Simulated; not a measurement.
## How the functional moves the response of NiH (Fm-3m) (PBEsol, LDA)

```
CELL_PARAMETERS angstrom
0.00000 1.83569 1.83569
1.83569 0.00000 1.83569
1.83569 1.83569 0.00000
ATOMIC_POSITIONS crystal
Ni 0.00000 0.00000 0.00000
H 0.50000 0.50000 0.50000
```

This cell (6.19 Å³ an atom) was relaxed by PAW under PBEsol, and each functional gets its own cell relaxed so. Quantity: elastic moduli (Hill averages, relaxed ions; θ_D from sound speeds over directions). The structure is a database entry and needn't be the stable phase.

Runs: (1) PBEsol, all-electron LAPW, scalar-relativistic; k mesh 20×20×20, strains of ±0.005, Fermi-Dirac smearing of 0.100 eV, basis error target 1 meV/atom. (2) LDA, all-electron LAPW, scalar-relativistic; k mesh 22×22×22, strains of ±0.005, Fermi-Dirac smearing of 0.100 eV, basis error target 0.5 meV/atom.

Under PBEsol: B = 223 GPa, G = 77.7 GPa, C11 = 315 GPa, C44 = 83.8 GPa, ν = 0.344, θ_D = 567 K.

Task: Which way does LDA move the volume, and by how much?

Result: a = 3.636 Å, 6.01 Å³ an atom: 2.8 % smaller.

Task: What does LDA give for these quantities?

Result: 

```json
{"quantity": "B", "PBEsol": "223 GPa", "LDA": "241 GPa", "change": "+8 %"}
{"quantity": "G", "PBEsol": "77.7 GPa", "LDA": "80.5 GPa", "change": "+4 %"}
{"quantity": "C11", "PBEsol": "315 GPa", "LDA": "339 GPa", "change": "+7 %"}
{"quantity": "C44", "PBEsol": "83.8 GPa", "LDA": "85.8 GPa", "change": "+2 %"}
{"quantity": "ν", "PBEsol": "0.344", "LDA": "0.350", "change": "+2 %"}
{"quantity": "θ_D", "PBEsol": "567 K", "LDA": "575 K", "change": "+1 %"}
```

Keep in mind: no spin polarisation, a magnetic state may lie lower; responses of metals move with mesh and smearing.

Wall-clock times with 2 atoms in the input: LDA elastic-constant run, 7.4 min; PBEsol elastic-constant run, 9.6 min. They ran on one thread of Arm Neoverse V1. Launch command of the longer: `dft run input.yaml --threads 1 --pin off --max-ram 2048MiB --backend cpu --events-out ev --progress --plain --runs-dir out`. Each time covers all that its run computed. The hosts were shared, and the program was a development build.
